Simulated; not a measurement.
## Does relaxation matter for the field gradients of ZrSe₃?

Start: an entry of the Crystallography Open Database (COD), atoms as given.

```cif
data_ZrSe3
_symmetry_space_group_name_H-M 'P2_1/m'
_symmetry_Int_Tables_number 11
_cell_length_a 5.4100
_cell_length_b 3.7700
_cell_length_c 9.4500
_cell_angle_alpha 90.000
_cell_angle_beta 97.500
_cell_angle_gamma 90.000
loop_
_atom_site_label
_atom_site_type_symbol
_atom_site_symmetry_multiplicity
_atom_site_Wyckoff_symbol
_atom_site_fract_x
_atom_site_fract_y
_atom_site_fract_z
Zr Zr 2 e 0.7150 0.2500 0.3430
Se3 Se 2 e 0.8880 0.7500 0.1690
Se5 Se 2 e 0.4550 0.7500 0.1750
Se7 Se 2 e 0.7640 0.7500 0.5530
```

One atom of each set is listed.

Method: Kohn–Sham DFT, PBE, plane waves and PAW, scalar-relativistic, 420 eV cutoff, Γ-centred 8×12×5 k-points, Fermi–Dirac smearing 0.02 eV.

The largest force at the start is 0.36 eV/Å. Relaxing the ions at fixed cell moves them by 0.025 Å at most (atom 4, Se) and 0.020 Å rms. End positions:

Zr (0.7143, 0.2500, 0.3423)
Se3 (0.8894, 0.7500, 0.1666)
Se5 (0.4515, 0.7500, 0.1737)
Se7 (0.7631, 0.7500, 0.5551)

```json
{"site": "Zr", "moved (Å)": "0.007", "first shell before": "8 Se at 2.72–2.89 Å", "first shell after": "8 Se at 2.74–2.88 Å", "V_zz before (10²¹ V/m²)": "-0.54", "η before": "0.96"}
{"site": "Se3", "moved (Å)": "0.025", "first shell before": "1 Se at 2.35 Å, 2 Zr at 2.74 Å", "first shell after": "1 Se at 2.38 Å, 2 Zr at 2.76 Å", "V_zz before (10²¹ V/m²)": "47.9", "η before": "0.07"}
{"site": "Se5", "moved (Å)": "0.022", "first shell before": "1 Se at 2.35 Å, 2 Zr at 2.73 Å", "first shell after": "1 Se at 2.38 Å, 2 Zr at 2.74 Å", "V_zz before (10²¹ V/m²)": "47.5", "η before": "0.07"}
{"site": "Se7", "moved (Å)": "0.021", "first shell before": "4 Zr at 2.72–2.89 Å", "first shell after": "4 Zr at 2.74–2.88 Å", "V_zz before (10²¹ V/m²)": "4.16", "η before": "0.94"}
```

Task: How do the gradients change?

Result: 

```tsv
site	V_zz after	η after	change of V_zz
Zr	-0.30	0.84	+0.24
Se3	48.5	0.05	+0.59
Se5	47.9	0.05	+0.38
Se7	-4.17	0.91	–
```

The largest change of V_zz along a kept axis is on Se3, from 47.9 to 48.5. In per cent, |V_zz| changes by -43 on Zr, +1 on Se (all sites that start above 0.5, bar those whose gradient vanishes or changes sign or whose main axis turns by over 40°). On Se7 the largest principal value lies along another axis in the second run, so the two V_zz can't be compared directly.

Without spin–orbit coupling (the program notes it for Zr) the gradients can shift by some per cent, and by up to a factor of two, as the program warns.
Before: With a gap of 0.4 eV on this mesh, the gradients can still move by some per cent as the k-mesh gets denser.
After: With a gap of 0.2 eV on this mesh, the gradients can still move by some per cent as the k-mesh gets denser.

Of two timed runs behind this (inputs of 8 atoms), the shorter took 2.7 min of wall time and the longer 7.1 min, on one thread of Arm Neoverse V2. Launch command: `dft run input.yaml --threads 1 --pin off --max-ram 3072MiB --backend cpu --events-out ev --progress --plain --runs-dir out`. The hosts were shared, so the times are rough. The program was a development build.
